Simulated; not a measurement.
The cell is a measured one (Crystallography Open Database entry 2009556); the temperature and pressure of the measurement aren't taken into account, and nothing was relaxed.

ZrSiTe: DFT, PBE, PAW with the program's default frozen-core files, scalar-relativistic.

```yaml
crystal:
  lattice:
    - [3.6974, 0.0, 0.0]
    - [0.0, 3.6974, 0.0]
    - [0.0, 0.0, 9.508]
  atoms:
    - { symbol: Zr, position: [0.5, 0.0, 0.7238] }
    - { symbol: Zr, position: [0.0, 0.5, 0.2762] }
    - { symbol: Si, position: [0.0, 0.0, 0.5] }
    - { symbol: Si, position: [0.5, 0.5, 0.5] }
    - { symbol: Te, position: [0.5, 0.0, 0.1399] }
    - { symbol: Te, position: [0.0, 0.5, 0.8601] }
kpoints:
  mp_grid: { grid: [9, 9, 4] }
  band_path:
    path:
      - [0.0, 0.0, 0.0]
      - [0.0, 0.5, 0.0]
      - [0.5, 0.5, 0.0]
      - [0.0, 0.0, 0.0]
      - [0.0, 0.0, 0.5]
      - [0.0, 0.5, 0.5]
      - [0.5, 0.5, 0.5]
      - [0.0, 0.0, 0.5]
      - [0.0, 0.5, 0.0]
    npoints: 8
scf:
  occupations: { method: fermi_dirac, width: 0.08 }
hamiltonian:
  xc: pbe
  pseudopotentials: { kind: paw }
output:
  forces: true
  stress: true
  eigenvalues: true
  efg: { contact_densities: true }
  populations: true
  bader: true
  dos: { projected: true, de: 0.2, e_range: [-14, 8] }
```

Output:

```
Zr, Te: output.efg is read without spin–orbit coupling, which moves field gradients at and beside such atoms by some per cent and up to a factor of two; PAW files take it under magnetization.noncollinear and magnetization.spin_orbit
Engine: dft
Pseudopotentials: kind: paw
Pseudopotential: Zr, paw, valence charge 12, recommended cutoff 420 eV (normal)
Pseudopotential: Si, paw, valence charge 4, recommended cutoff 420 eV (normal)
Pseudopotential: Te, paw, valence charge 16, recommended cutoff 420 eV (normal)
Functional definition: PBE
  parameter kappa = 0.804
  parameter beta = 0.06672455060314922
  exchange = pbe_x(kappa = kappa, mu = beta*pi^2/3)
  correlation = pbe_c(beta = beta)
Crystal: 6 atoms, lattice volume = 129.982 Å³
Basis set: ecut = 420 eV, 2511 PW (Γ), exchange–correlation on 50×50×128 points (8 copies of the dense FFT grid, shifted against one another)
Bands: 39, of which v1, the nominal top of the filled ones, is band 32 counted from 1 (31 counted from 0)
Symmetry: 16 space group operations
Space group: P4/nmm (ITA 129), of the structure as read, at distance tolerance 5.1e-5 Å
k-points: 45 of 324
Non-local potential: Zr, projectors of the file, l = 0: 3, l = 1: 2, l = 2: 2, l = 3: 2
Non-local potential: Si, projectors of the file, l = 0: 2, l = 1: 2, l = 2: 2
Non-local potential: Te, projectors of the file, l = 0: 2, l = 1: 2, l = 2: 2, l = 3: 2
PAW form: soft (Blöchl's): semilocal exchange-correlation on the pseudo side does not see the compensation charge
PAW one-centre angular grid: Zr, 590 points (default); XC on 64 Gauss nodes
PAW one-centre angular grid: Si, 110 points (default); XC on 64 Gauss nodes
PAW one-centre angular grid: Te, 590 points (default); XC on 64 Gauss nodes
Initial density: superposition of atomic densities (neutral atoms: chi_scale 0, normalization atom), corrected by the library's trained network
Initial wavefunctions: pseudopotential atomic-orbital guess
Functional: x = pbe(κ = 0.804, μ = 0.2195149727645171), c = pbe(β = 0.06672455060314922)
SCF iter   1: F=—  HF=-23604.064498 eV  |F-HF|=—  |Δ(HF+E_count)|=         —  Δρ=3.18e-3  dr2=2.10e-2  ethr=1.77e-3  ⟨swp⟩=7.0  Hψ=7757  notcnv=0
preconditioner: auto → Kerker (q_TF=auto, 2.424 Å⁻¹)  [metal: Δε(μ)=0.080 eV  Ē_g=6.821 eV  σ=0.080 eV  W_gap=0.24  n_scr=30 (ndim 8)  ℏωp=17.2 eV  f_vac=0.000  D(μ)=1.09/eV (n_scr^D=2)]
SCF iter   2: F=—  HF=-23604.066255 eV  |F-HF|=—  |Δ(HF+E_count)|=   1.76e-3  Δρ=1.86e-3  dr2=7.69e-3  ethr=3.29e-5  ⟨swp⟩=1.7  Hψ=2181  notcnv=0
SCF iter   3: F=—  HF=-23604.067861 eV  |F-HF|=—  |Δ(HF+E_count)|=   1.61e-3  Δρ=3.81e-4  dr2=1.22e-3  ethr=1.20e-5  ⟨swp⟩=2.2  Hψ=2208  notcnv=0
SCF iter   4: F=—  HF=-23604.067712 eV  |F-HF|=—  |Δ(HF+E_count)|=   1.49e-4  Δρ=2.22e-4  dr2=2.42e-4  ethr=1.90e-6  ⟨swp⟩=1.7  Hψ=1866  notcnv=0
SCF iter   5: F=—  HF=-23604.067698 eV  |F-HF|=—  |Δ(HF+E_count)|=   1.47e-5  Δρ=7.81e-5  dr2=7.62e-6  ethr=3.79e-7  ⟨swp⟩=2.0  Hψ=2202  notcnv=0
SCF iter   6: F=—  HF=-23604.067692 eV  |F-HF|=—  |Δ(HF+E_count)|=   5.86e-6  Δρ=1.54e-5  dr2=1.52e-6  ethr=1.19e-8  ⟨swp⟩=2.0  Hψ=3106  notcnv=0
SCF iter   7: F=-23604.067692 eV  HF=-23604.067692 eV  |F-HF|=2.78e-8  |Δ(HF+E_count)|=   7.68e-8  Δρ=5.17e-6  dr2=7.91e-8  ethr=1.56e-10  ⟨swp⟩=6.6  Hψ=8446  notcnv=0
SCF 1 converged in 7 iterations: F = -23604.067692 eV  dr2 = 7.91e-8
  greatest PAW one-centre occupation: 0.998 electrons in one spin orbital (limit 2), on the Te atom at site 5 (counted from 0), in its partial waves of l = 2
NSCF: frozen V_eff on 65 k-points
SCF converged after 7 iterations
Free energy (F): -23604.067692 eV
Harris-Foulkes:  -23604.067692 eV  (|F-HF|=2.78e-8)
Internal energy: -23604.043247 eV  (E = F + TS)
E sigma→0 (E₀):  -23604.055469 eV
Entropy (-TS):   -0.024445 eV (-4.074 meV/atom)
Fermi energy:    12.189094 eV
--- Per-component energies (eV) ---
  E_band       = -605.251000
  E_kinetic    = 1113.134028
  E_local      = -4091.157674  (includes V_loc(G=0)·N_el)
  E_nonlocal   = -409.851442
  E_hartree    = 2199.406360
  E_xc         = -686.485928
  E_vxc        = -689.569413  (∫ρ·V_xc dr)
  E_paw        = -16258.792954  (= ΣΔE_a)
  E_vpaw       = -926.627054  (= ΣTr[D̂ρ^β])
  E_aug_tail   = -0.000318  (compensation charges beyond the density's cutoff)
  E_ewald      = -5470.295319
  E_smearing   = -0.024445  (= −TS)
  E_closure    = 0.000000  (closes the sum)
  Σ components = -23604.067692   (vs F -23604.067692, Δ=0.00e0)
--- Forces (eV/Å), atoms counted from 1 ---
  atom   1  Zr    -0.00000000     0.00000000    -0.11049544
  atom   2  Zr    -0.00000000     0.00000000     0.11049544
  atom   3  Si     0.00000000     0.00000000    -0.00000000
  atom   4  Si     0.00000000     0.00000000     0.00000000
  atom   5  Te     0.00000000     0.00000000    -0.04599179
  atom   6  Te     0.00000000     0.00000000     0.04599179
  max |Σ_I F_I| component: 6.94e-18 eV/Å
--- Stress (GPa, compression-positive) ---
        1.412081       0.000000       0.000000
        0.000000       1.412081       0.000000
        0.000000       0.000000       1.460571
  P = ⅓ Tr σ = 1.4282 GPa (14.282 kbar)
--- PAW observables at the nuclei: V_zz in 10²¹ V/m², potentials from the cell's mean, atoms counted from 1 ---
  atom   1  Zr V_zz =    +2.026677   η = 0.0000   by run symmetry: allowed
            electrostatic potential = -5926.332876 V   contact ρ = 490512.605883 e/Å³
  atom   2  Zr V_zz =    +2.026677   η = 0.0000   by run symmetry: allowed
            electrostatic potential = -5926.332876 V   contact ρ = 490512.605883 e/Å³
  atom   3  Si V_zz =    -5.827652   η = 0.0000   by run symmetry: allowed
            electrostatic potential = -1364.961065 V   contact ρ = 12812.120585 e/Å³
  atom   4  Si V_zz =    -5.827652   η = 0.0000   by run symmetry: allowed
            electrostatic potential = -1364.961065 V   contact ρ = 12812.120585 e/Å³
  atom   5  Te V_zz =    +1.852325   η = 0.0000   by run symmetry: allowed
            electrostatic potential = -8651.252976 V   contact ρ = 1468721.699624 e/Å³
  atom   6  Te V_zz =    +1.852325   η = 0.0000   by run symmetry: allowed
            electrostatic potential = -8651.252976 V   contact ρ = 1468721.699624 e/Å³
--- Band table (eV; the first three rows and the last of 45) ---
  k-point 0: bands = ["-36.8028", "-36.8025", "-24.5568", "-24.5543", "-24.5491", "-24.5471", "-24.5418", "-24.5418", "-24.5367", "-24.5357", "-24.5357", "-24.5344", "-14.9337", "-14.9165", "-14.8007", "-14.8007", "-14.7993", "-14.7993", "-0.4773", "0.5924", "1.4779", "7.4703", "7.9616", "9.1998", "9.6674", "9.6674", "10.4161", "10.7582", "10.7582", "11.1558", "11.1892", "11.1892", "13.2315", "13.3659", "14.0298", "14.1465", "14.3520", "14.3520", "14.6056"]
  k-point 1: bands = ["-36.8028", "-36.8025", "-24.5568", "-24.5543", "-24.5492", "-24.5471", "-24.5418", "-24.5418", "-24.5367", "-24.5357", "-24.5357", "-24.5344", "-14.9328", "-14.9174", "-14.8006", "-14.8006", "-14.7994", "-14.7994", "-0.4309", "0.4434", "1.6121", "6.9271", "8.7891", "9.2044", "9.7040", "9.7040", "10.4003", "10.5625", "10.5625", "10.8324", "11.3928", "11.3928", "13.2460", "13.2853", "14.0321", "14.1424", "14.1440", "14.2549", "14.2549"]
  k-point 2: bands = ["-36.8028", "-36.8025", "-24.5568", "-24.5543", "-24.5491", "-24.5471", "-24.5418", "-24.5418", "-24.5367", "-24.5357", "-24.5357", "-24.5344", "-14.9318", "-14.9185", "-14.8005", "-14.8005", "-14.7995", "-14.7995", "-0.3730", "0.3053", "1.7250", "6.6527", "9.2091", "9.7489", "9.7489", "9.8695", "9.9541", "10.3846", "10.4195", "10.4195", "11.5387", "11.5387", "13.3322", "13.3416", "13.6573", "14.0344", "14.1415", "14.1583", "14.1583"]
  k-point 44: bands = ["-36.7869", "-36.7868", "-24.5614", "-24.5614", "-24.5460", "-24.5457", "-24.5379", "-24.5379", "-24.5307", "-24.5306", "-24.5289", "-24.5288", "-14.9284", "-14.9274", "-14.9256", "-14.9244", "-14.8802", "-14.8796", "1.4513", "1.5003", "4.8752", "5.3690", "6.8223", "7.3905", "7.4367", "7.5688", "8.4451", "8.5027", "9.7142", "9.7713", "10.4318", "10.5807", "13.2285", "13.2721", "15.2034", "15.2384", "15.5622", "15.8993", "16.2522"]
--- Löwdin populations: 6 sites ---
  site symbol       q [e]
     0     Zr     11.7052
     1     Zr     11.7052
     2     Si      4.1032
     3     Si      4.1032
     4     Te     16.0431
     5     Te     16.0431
  spilling = 0.004642 (of n_electrons = 64.000000)
--- Bader charges: 6 sites ---
  site symbol  charge [e]  shift [e]
     0     Zr      1.4502     0.0001
     1     Zr      1.4502     0.0001
     2     Si     -0.6006     0.0000
     3     Si     -0.6006     0.0000
     4     Te     -0.8496     0.0001
     5     Te     -0.8495     0.0001
  estimated error of the sums over rays = 6.1e-4 e
```

populations.tsv:

```
# site	symbol	l	j	q
# orbitals = lowdin
# n_electrons = 64.000000
# spilling = 0.004642
0	Zr	0_4S	-	1.957411
0	Zr	0_5S	-	0.511186
0	Zr	1_4P	-	5.986700
0	Zr	2_4D	-	3.249888
1	Zr	0_4S	-	1.957411
1	Zr	0_5S	-	0.511186
1	Zr	1_4P	-	5.986700
1	Zr	2_4D	-	3.249888
2	Si	0_3S	-	1.269959
2	Si	1_3P	-	2.833248
3	Si	0_3S	-	1.269959
3	Si	1_3P	-	2.833248
4	Te	0_5S	-	1.750310
4	Te	1_5P	-	4.296027
4	Te	2_4D	-	9.996731
5	Te	0_5S	-	1.750310
5	Te	1_5P	-	4.296027
5	Te	2_4D	-	9.996731
```

bader_charges.tsv:

```
# site	symbol	x_ang	y_ang	z_ang	partial_charge_e	electrons	volume_ang3	relative_density_drop	shared_charge_e	partial_wave_shift_e
# quadrature_error_electrons = 6.1e-4
0	Zr	1.8487	0.0000	6.8819	1.45015	38.54985	14.89	-	1.45015	0.00010
1	Zr	0.0000	1.8487	2.6261	1.45019	38.54981	14.89	-	1.45019	0.00010
2	Si	0.0000	0.0000	4.7540	-0.60061	14.60061	18.92	-	-0.60061	0.00001
3	Si	1.8487	1.8487	4.7540	-0.60061	14.60061	18.92	-	-0.60061	0.00001
4	Te	1.8487	0.0000	1.3302	-0.84957	52.84957	31.18	-	-0.84957	0.00009
5	Te	0.0000	1.8487	8.1778	-0.84955	52.84955	31.18	-	-0.84955	0.00009
```

The run behind this (6 atoms in its input) needed 20 s of wall time on 2 threads (processor not recorded). The program was a development build.
